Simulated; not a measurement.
**Cl vacancy in Gd2CCl2**

Level of theory: PBE, collinear spin, scalar-relativistic; plane waves to 420 eV (PAW set soft_2), k-mesh 2×2×2.

The relaxed host crystal (Kohn–Sham gap 0.54 eV):

```cif
data_structure
_symmetry_space_group_name_H-M 'P 1'
_symmetry_Int_Tables_number 1
_cell_length_a 3.7752
_cell_length_b 3.7752
_cell_length_c 10.1612
_cell_angle_alpha 90.000
_cell_angle_beta 90.000
_cell_angle_gamma 120.000
_cell_volume 125.42
loop_
_atom_site_label
_atom_site_type_symbol
_atom_site_fract_x
_atom_site_fract_y
_atom_site_fract_z
_atom_site_occupancy
Gd1 Gd 0.33333 0.66667 0.36497 1
Gd2 Gd 0.66667 0.33333 0.63503 1
C1 C 0.00000 0.00000 0.50000 1
Cl1 Cl 0.33333 0.66667 0.80778 1
Cl2 Cl 0.66667 0.33333 0.19222 1
```

Supercell of 20 atoms, rows of the matrix [[2,0,0],[0,2,0],[0,0,1]] times the cell vectors; Cl vacancy at (0.333, 0.667, 0.808) in fractions of the cell above. Atoms are relaxed at the host's cell, from a start shaken by 0.05 Å near the defect. The cell loses 1 of its 8 Cl, so this is a heavily defective crystal.

Distances from the empty Cl site (Å), by shell of the perfect crystal:

```csv
shell,perfect crystal,"relaxed, charge 0"
3 Gd,2.80,2.88
```

```
charge  moment of the cell (μB)  gap of the cell on the mesh (eV)                                carriers
     0                    56.50                              0.00  in a band of the host or near its edge
```

On this mesh the host's own supercell has a gap of 0.54 eV.

**Question.** What do these numbers say about the valence and the carriers?

**Answer.** At charge 0 a carrier lies in a band of the host or at its edge (levels aligned by the semicore states), so it isn't shown to be bound to the defect (semilocal functionals spread carriers too far and can miss a bound one), and no level is taken from that state. At charge 0 the unpaired electrons sit on atoms with moments (μB): 8 Gd of 6.87 to 6.90.

No formation energy is given, since the neutral cell holds a carrier in a band.

Caveats: Gd without a U keeps its half-filled shell, but its 4f levels lie too near the Fermi level; open f or d shells may hold a state above the lowest; semilocal functionals make gaps too small, which shifts levels too; small supercell, so energies and levels can be off by tenths of an eV; one random start near the defect, so other minima are possible.

Cost: 4 of the runs behind this (inputs of 5 to 20 atoms) took 5.9 to 74 s of wall time each, on 8 threads of Intel Xeon 6975P-C (Granite Rapids). For example: PBE single point (20 atoms), 11 s; PBE cell relaxation (5 atoms), 40 s; PBE relaxation (19 atoms), 74 s. Launch command: `dft run input.yaml --threads 8 --pin off --max-ram 14336MiB --backend cpu --events-out ev --progress --plain --runs-dir out`. Each time covers all that its run computed. The machines were shared, so the times are rough. The program was a development build.
